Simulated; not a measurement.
An 18-atom cell of Cs₄TlSbCl₁₂ (P4/mmm) from a materials database, relaxed with r2SCAN. It is tetragonal, P4/mmm (No. 123); conventional cell a = 7.469 Å, c = 10.477 Å, 32.47 Å³ an atom. Around Cs lie 12 Cl at 3.55–3.91 Å; around Tl lie 6 Cl at 2.61–2.63 Å; around Sb lie 6 Cl at 2.40 Å; around Cl lie 1 Tl at 2.63 Å and 4 Cs at 3.74 Å; around Cl lie 1 Sb at 2.40 Å and 4 Cs at 3.76 Å; around Cl lie 1 Sb at 2.40 Å and 4 Cs at 3.91 Å; around Cl lie 1 Tl at 2.61 Å and 4 Cs at 3.55 Å.

```
Cs Tl Sb Cl
1.0
     7.46864    0.00000    0.00000
     0.00000    7.46864    0.00000
     0.00000    0.00000   10.47664
Cs Tl Sb Cl
4 1 1 12
Direct
  0.50000 0.00000 0.77409
  0.00000 0.50000 0.22591
  0.50000 0.00000 0.22591
  0.00000 0.50000 0.77409
  0.00000 0.00000 0.00000
  0.50000 0.50000 0.50000
  0.00000 0.00000 0.74912
  0.50000 0.50000 0.27132
  0.72702 0.72702 0.50000
  0.24692 0.24692 0.00000
  0.72702 0.27298 0.50000
  0.24692 0.75308 0.00000
  0.00000 0.00000 0.25088
  0.50000 0.50000 0.72868
  0.27298 0.27298 0.50000
  0.75308 0.75308 0.00000
  0.27298 0.72702 0.50000
  0.75308 0.24692 0.00000
```

4 runs of the program on this cell differ in the functional (and in the settings that go with it). Levels are in eV from each run's valence top; v1 is the last filled band, c1 the first empty one.

Run A, mean stress 0.0 GPa (compression positive):
```
point     v2     v1    c1    c2
    Γ  -0.17   0.00  1.23  2.98
    X  -0.32  -0.12  1.51  3.16
    M  -0.32  -0.19  1.63  3.39
    Z  -0.17   0.00  1.37  2.91
    R  -0.24  -0.12  1.50  3.20
    A  -0.37  -0.17  1.63  3.42
```

Run B, mean stress +1.3 GPa (compression positive):
```
point     v2     v1    c1    c2
    Γ  -0.15   0.00  0.91  2.64
    X  -0.31  -0.11  1.18  2.81
    M  -0.30  -0.19  1.30  3.04
    Z  -0.15   0.00  1.05  2.56
    R  -0.23  -0.11  1.17  2.85
    A  -0.35  -0.17  1.30  3.08
```

Run C, mean stress +0.1 GPa (compression positive):
```
point     v2     v1    c1    c2
    Γ  -0.30   0.00  1.95  3.74
    X  -0.33  -0.16  2.24  3.92
    M  -0.47  -0.20  2.38  4.17
    Z  -0.30   0.00  2.09  3.65
    R  -0.25  -0.16  2.24  3.96
    A  -0.51  -0.18  2.38  4.21
```

Run D, mean stress 0.0 GPa (compression positive):
```
point     v2     v1    c1    c2
    Γ  -0.31   0.00  2.69  4.49
    X  -0.33  -0.16  2.99  4.67
    M  -0.48  -0.20  3.13  4.92
    Z  -0.31   0.00  2.84  4.39
    R  -0.25  -0.16  2.99  4.71
    A  -0.52  -0.18  3.13  4.96
```

Question: Match the runs to PBE, r2SCAN, HSE06, PBE0.

Answer: A is r2SCAN, B is PBE, C is HSE06, D is PBE0. In order of the gap: PBE 0.91, r2SCAN 1.23, HSE06 1.95, PBE0 2.69 eV.

The values are computed, spin-unpolarised, and not measurements.

Spin-orbit coupling is left out; in compounds of Pb, Bi, Tl or Hg it can lower a gap by up to about 1 eV, split its edges or invert the bands.

The program warns that its thresholds are loose for a hybrid's stress.

The meshes of the hybrids are coarse, so their gaps aren't converged to the digits shown.

Wall time of the runs with 18 atoms in the input: r2SCAN single point, 5.1 s; PBE band structure, 5.5 s; PBE relaxation, 10 s; r2SCAN relaxation, 19 s; HSE06 single point, 40 s; PBE0 single point, 76 s. They ran on one NVIDIA H100 GPU, with 4 threads of AMD EPYC 7R13 (Zen 3). The times give a sense of scale, and aren't a controlled comparison. The hosts were shared, and the program was a development build.
